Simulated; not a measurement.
# BeCN₂: ab initio molecular dynamics

Theory: DFT PBE, scalar-relativistic, plane waves, PAW. The runs took a 420 eV cutoff, a shifted (0.5, 0.5, 0.5 steps) 2×2×2 mesh and Fermi–Dirac smearing (0.039 eV). The mesh is coarse. No spin polarisation.

16 atoms, starting at 1.01 times the perfect crystal's volume (space group I-42d, the cell as given, not relaxed at this level); Langevin thermostat and barostat at 450 K (friction 0.05 fs⁻¹), target pressure 2 GPa; 150 steps of 0.75 fs. The run is short and not equilibrated. The steps keep the starting cell's plane waves.

First frame:

```xyz
16
Lattice="1.8826 -1.8826 3.4867 1.8826 -1.8826 -3.4867 3.7652 3.7652 0.0000" Properties=species:S:1:pos:R:3 pbc="T T T"
Be    0.0000    0.0000    0.0000
Be    3.7652    0.0000    0.0000
Be    1.8826    0.0000   -1.7434
Be    3.7652    1.8826    1.7434
C     1.8826   -1.8826    0.0000
C     1.8826    1.8826    0.0000
C     1.8826    0.0000    1.7434
C     3.7652    1.8826   -1.7434
N     2.9939   -0.9413   -2.6150
N     4.8765    0.9413    0.8717
N     4.7065   -1.1113   -0.8717
N     4.7065    2.6539   -0.8717
N     2.8239   -2.6539   -0.8717
N     2.8239    1.1113   -0.8717
N     2.6539   -0.9413    0.8717
N     4.5365    0.9413   -2.6150
```

```yaml
Mean_temperature_over_the_second_half: 474 K
Mean_pressure_over_the_second_half_kinetic_part_included: 3.7 GPa
Mean_potential_energy_above_the_perfect_crystal_as_given_at_volume_ratio_1;_besides_heat_the_difference_comes_from_the_crystal's_own_forces_of_up_to_0.11_eV/Å_and_pressure_of_3.5_GPa;_its_own_run_had_another_smearing_without_effect_beside_its_gap: 59 meV/atom
Mean_volume_over_the_second_half: 6.18 Å³/atom
Mean-square_drift_of_Be_from_first_to_last_step_mean_shift_of_all_atoms_removed: 0.01 Å²
Mean-square_drift_of_C_from_first_to_last_step_mean_shift_of_all_atoms_removed: 0.01 Å²
Mean-square_drift_of_N_from_first_to_last_step_mean_shift_of_all_atoms_removed: 0.01 Å²
```

Pair distribution functions g(r), second half of the run, up to half the cell's height:

```csv
r (Å),Be-N,C-N
1.25,0.0,0.0
1.35,0.0,0.2
1.45,0.0,9.8
1.55,0.1,7.4
1.65,7.1,0.2
1.75,6.2,0.0
1.85,0.2,0.0
1.95,0.0,0.0
2.05,0.0,0.0
```

Along the run (potential energy from its first value; pressure with the kinetic part):

```csv
t (fs),T (K),ΔE_pot (meV/atom),P (GPa)
0.0,422,0.0,1.2
4.5,300,22.6,3.3
9.0,164,50.2,5.2
13.5,337,48.5,4.9
18.0,405,47.6,5.5
22.5,374,54.0,5.5
27.0,289,59.8,4.0
31.5,311,53.3,2.7
36.0,419,38.6,1.3
40.5,381,36.8,0.1
45.0,285,40.4,0.0
49.5,335,46.6,0.6
54.0,401,48.6,0.8
58.5,434,49.7,-0.1
63.0,422,57.0,1.0
67.5,409,60.5,2.7
72.0,405,63.7,4.3
76.5,319,56.8,3.3
81.0,417,44.6,1.5
85.5,515,45.1,2.9
90.0,538,56.6,5.3
94.5,415,77.1,7.0
99.0,476,76.6,8.5
103.5,729,60.8,7.3
108.0,604,59.4,3.0
112.5,441,82.1,-0.6
```

Wall times with 16 atoms in the input: PBE single point, 1.3 s; PBE dynamics run, 2.3 min. They ran on 4 threads (processor not recorded). Launch command: `dft run input.yaml --threads 4 --pin off --max-ram 5120MiB --backend cpu --events-out ev --progress --plain --runs-dir out`. This isn't a like-for-like benchmark. The program was a development build.
